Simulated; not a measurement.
# GdSe: the effect of fixed moment

Crystal: GdSe.

```
Gd Se
1.0
     0.00000    2.88550    2.88550
     2.88550    0.00000    2.88550
     2.88550    2.88550    0.00000
Gd Se
1 1
Direct
  0.00000 0.00000 0.00000
  0.50000 0.50000 0.50000
```

Alike in all runs:

| Property | Result |
| --- | --- |
| Program | unnamed code |
| Task | single point |
| Functional | PBE |
| Potentials or basis | built-in PAW |
| Cutoff | 420 eV (not typed: the program's choice for these potentials) |
| k mesh | 7 × 7 × 7 |
| Occupations | fermi-dirac, width 0.05 eV |

```tsv
fixed moment	spin	starting moments	energy over the lowest run (meV/atom)	pressure (GPa)
0	collinear spin, program default start	-	3562.5	2.9
1.8	collinear spin, ferromagnetic start	[1.8, 0.0] μB	2334.5	6.2
3.5	collinear spin, ferromagnetic start	[3.5, 0.0] μB	2135.8	4.4
5.2	collinear spin, ferromagnetic start	[5.2, 0.0] μB	847.2	3.5
7	collinear spin, ferromagnetic start	[7.0, 0.0] μB	0.0	3.4
8.8	collinear spin, ferromagnetic start	[8.8, 0.0] μB	?	?
10.5	collinear spin, ferromagnetic start	[10.5, 0.0] μB	3531.0	16.7
14	collinear spin, ferromagnetic start	[14.0, 0.0] μB	9777.7	39.9
```

What does the run with fixed moment 8.8 give?

Energy over the lowest run 1147.3 meV/atom; pressure 8.1 GPa.

Worked out: A parabola through the other rows of the energy over the lowest run, of slope 819 meV/atom per unit of fixed moment there, gives 2009.7 meV/atom, against the run's 1147.3. A parabola through the other rows of the pressure, of slope 3.53 GPa per unit of fixed moment there, gives 11.3 GPa, against the run's 8.1.

Caveats: the total moment is fixed, so each spin has its own Fermi level; the thresholds are loose for stress; a cell with one magnetic atom can't hold antiferromagnetic order, which such compounds often take (some runs); the pressure on the cell as given is tens of GPa (some runs).

Cost: 8 timed runs behind this (PBE single point; inputs of 2 atoms) needed 2.1 to 4.9 s of wall time each (median 3 s), on 2 threads of Arm Neoverse V1. Launch command: `dft run input.yaml --threads 2 --pin off --max-ram 5632MiB --backend cpu --events-out ev --progress --plain --runs-dir out`. The hosts were shared, and the program was a development build.
